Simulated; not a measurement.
Input, command and steps of a relaxation.

```yaml
crystal:
  lattice:
    - [3.5443553516, 0.0, 0.0]
    - [0.0, 3.5443553516, 0.0]
    - [0.0, 0.0, 11.5367452571]
  atoms:
    - { symbol: Ge, position: [0.0, 0.0, 0.5] }
    - { symbol: Ge, position: [0.5, 0.5, 0.0] }
    - { symbol: S, position: [0.0, 0.5, 0.8750170571] }
    - { symbol: S, position: [0.0, 0.5, 0.3750170571] }
    - { symbol: S, position: [0.5, 0.0, 0.6249829429] }
    - { symbol: S, position: [0.5, 0.0, 0.1249829429] }
basis:
  ecutwfc: 420
kpoints:
  mp_grid: { grid: [8, 8, 4] }
hamiltonian:
  xc: pbe
  dispersion: d3bj
scf:
  occupations: { method: gaussian, width: 0.02 }
output:
  forces: true
  stress: true
  eigenvalues: true
relax:
  adjacent_minimum: "off"
  f_tol: 0.01
  max_steps: 30
  cell: { stress_tol: 0.1, fix: [volume] }
```

```bash
dft run input.yaml --threads 1 --pin off --max-ram 2560MiB --backend cpu --events-out ev --progress --plain --runs-dir out
```

Computed with an electronic-structure code, DFT PBE+D3(BJ), scalar-relativistic, plane waves, PAW.

The volume is held at 1.1 times that of the relaxed cell.

Of 5 frames 4 are shown, positions in Å and forces in eV/Å; the SCF threshold varies from step to step. Steps run on the plane waves of an earlier cell, with a Pulay correction in the pressure. The basis is chosen afresh for the last frame, the zero of the energies, and at times for earlier ones too; energy and pressure step there, also at an unchanged geometry.

```xyz
6
Lattice="3.5444 0.0000 0.0000 0.0000 3.5444 0.0000 0.0000 0.0000 11.5367" Properties=species:S:1:pos:R:3:forces:R:3 pbc="T T T" step=1 free_energy_over_end_meV_per_atom=5.26 pressure_GPa=-3.22
Ge    0.0000    0.0000    5.7684    0.0000    0.0000    0.0000
Ge    1.7722    1.7722    0.0000    0.0000    0.0000    0.0000
S     0.0000    1.7722   10.0948    0.0000    0.0000    0.3480
S     0.0000    1.7722    4.3265    0.0000    0.0000    0.3480
S     1.7722    0.0000    7.2103    0.0000    0.0000   -0.3480
S     1.7722    0.0000    1.4419    0.0000    0.0000   -0.3480
6
Lattice="3.5279 0.0000 0.0000 0.0000 3.5279 0.0000 0.0000 0.0000 11.6449" Properties=species:S:1:pos:R:3:forces:R:3 pbc="T T T" step=2 free_energy_over_end_meV_per_atom=0.71 pressure_GPa=-1.90
Ge    0.0000    0.0000    5.8225    0.0000    0.0000    0.0000
Ge    1.7639    1.7639    0.0000    0.0000    0.0000    0.0000
S     0.0000    1.7639   10.2225    0.0000    0.0000    0.0468
S     0.0000    1.7639    4.4001    0.0000    0.0000    0.0468
S     1.7639    0.0000    7.2449    0.0000    0.0000   -0.0468
S     1.7639    0.0000    1.4224    0.0000    0.0000   -0.0468
6
Lattice="3.5060 0.0000 0.0000 0.0000 3.5060 0.0000 0.0000 0.0000 11.7906" Properties=species:S:1:pos:R:3:forces:R:3 pbc="T T T" step=3 free_energy_over_end_meV_per_atom=0.01 pressure_GPa=-1.25
Ge    0.0000    0.0000    5.8953    0.0000    0.0000    0.0000
Ge    1.7530    1.7530    0.0000    0.0000    0.0000    0.0000
S     0.0000    1.7530   10.3668    0.0000    0.0000   -0.0127
S     0.0000    1.7530    4.4716    0.0000    0.0000   -0.0127
S     1.7530    0.0000    7.3190    0.0000    0.0000    0.0127
S     1.7530    0.0000    1.4237    0.0000    0.0000    0.0127
6
Lattice="3.5068 0.0000 0.0000 0.0000 3.5068 0.0000 0.0000 0.0000 11.7852" Properties=species:S:1:pos:R:3:forces:R:3 pbc="T T T" step=5 free_energy_over_end_meV_per_atom=0.00 pressure_GPa=-1.31
Ge    0.0000    0.0000    5.8926    0.0000    0.0000    0.0000
Ge    1.7534    1.7534    0.0000    0.0000    0.0000    0.0000
S     0.0000    1.7534   10.3608    0.0000    0.0000    0.0006
S     0.0000    1.7534    4.4681    0.0000    0.0000    0.0006
S     1.7534    0.0000    7.3171    0.0000    0.0000   -0.0006
S     1.7534    0.0000    1.4245    0.0000    0.0000   -0.0006
```

Time: 45 s on 1 thread of Intel(R) Xeon(R) Platinum 8488C (Sapphire Rapids), on a shared host, peak memory 0.53 GiB.